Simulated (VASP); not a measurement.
CdI2: band structure with LDA

CdI2:

```xyz
3
Lattice="4.2440 0.0000 0.0000 -2.1220 3.6754 0.0000 0.0000 0.0000 6.8590" Properties=species:S:1:pos:R:3 pbc="T T T"
I     2.1220    1.2251    5.1497
I     0.0000    2.4503    1.7093
Cd    0.0000    0.0000    0.0000
```

```yaml
Program: VASP 6.6.1
Task: band structure
Functional: LDA
Potentials_or_basis: VASP PAW LDA potentials, release 64 (I, Cd)
Cutoff: 520 eV
k_mesh: 6 × 6 × 4
Occupations: gaussian, width 0.02 eV
Spin: spin-orbit coupling, no magnetisation
Ladder: free
Further_INCAR_settings: ALGO = Fast; EDIFF = 1e-06; NBANDS = 39
```

The pressure is -1.6 GPa and the largest force is 0.172 eV/Å. The valence electrons inside the program's atomic spheres are I 4.29; Cd 10.22.

Forces on the atoms (eV/Å):
```
I    0.000  0.000  0.172
I    0.000  0.000 -0.172
Cd   0.000  0.000  0.000
```

Wall time 4.5 min on 2 MPI ranks on Intel(R) Xeon(R) 6975P-C (Granite Rapids), on a shared host, peak memory 0.51 GiB a rank.
